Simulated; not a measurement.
# SnS₂ (I-42d)

Theory: DFT PBE, scalar-relativistic, plane waves, PAW.

Cutoff 420 eV; k points 6×6×6 on the computed 6-atom cell (Γ-centred); Gaussian smearing, width 0.02 eV; no spin polarisation.

The structure is relaxed at this level of theory with its symmetry kept. This form isn't the usual stable structure of the compound.

```cif
data_structure
_symmetry_space_group_name_H-M 'I-42d'
_symmetry_Int_Tables_number 122
_cell_length_a 6.1318
_cell_length_b 6.1318
_cell_length_c 9.8630
_cell_angle_alpha 90.000
_cell_angle_beta 90.000
_cell_angle_gamma 90.000
_cell_volume 370.84
loop_
_atom_site_label
_atom_site_type_symbol
_atom_site_symmetry_multiplicity
_atom_site_Wyckoff_symbol
_atom_site_fract_x
_atom_site_fract_y
_atom_site_fract_z
_atom_site_occupancy
Sn1 Sn 4 a 0.00000 0.50000 0.25000 1
S1 S 8 d 0.76614 0.75000 0.12500 1
```

```
Space group                                                       : I-42d (No. 122)
Volume per atom                                                   : 30.90 Å³
Formation energy from the elements' standard states (uncorrected) : -0.318 eV/atom
Kohn–Sham band gap                                                : 1.89 eV
Löwdin character of the top 1 eV of the valence band              : S 3p 96 %
Löwdin character of the lowest 1 eV of the conduction band        : S 3p 54 %, Sn 5s 33 %
Bader charges (e)                                                 : Sn (2 in the cell) 1.47, S (4 in the cell) -0.73
```

Time and hardware: 3 timed runs behind this (inputs of 2 to 32 atoms) took 6.6 to 89 s of wall time each, on 1 to 10 threads of Intel Xeon 6975P-C (Granite Rapids) or Intel Xeon Platinum 8259CL (Skylake/Cascade Lake), where recorded. Of these: PBE single point, 89 s on one thread. Some hosts were shared with other jobs. The program was a development build.
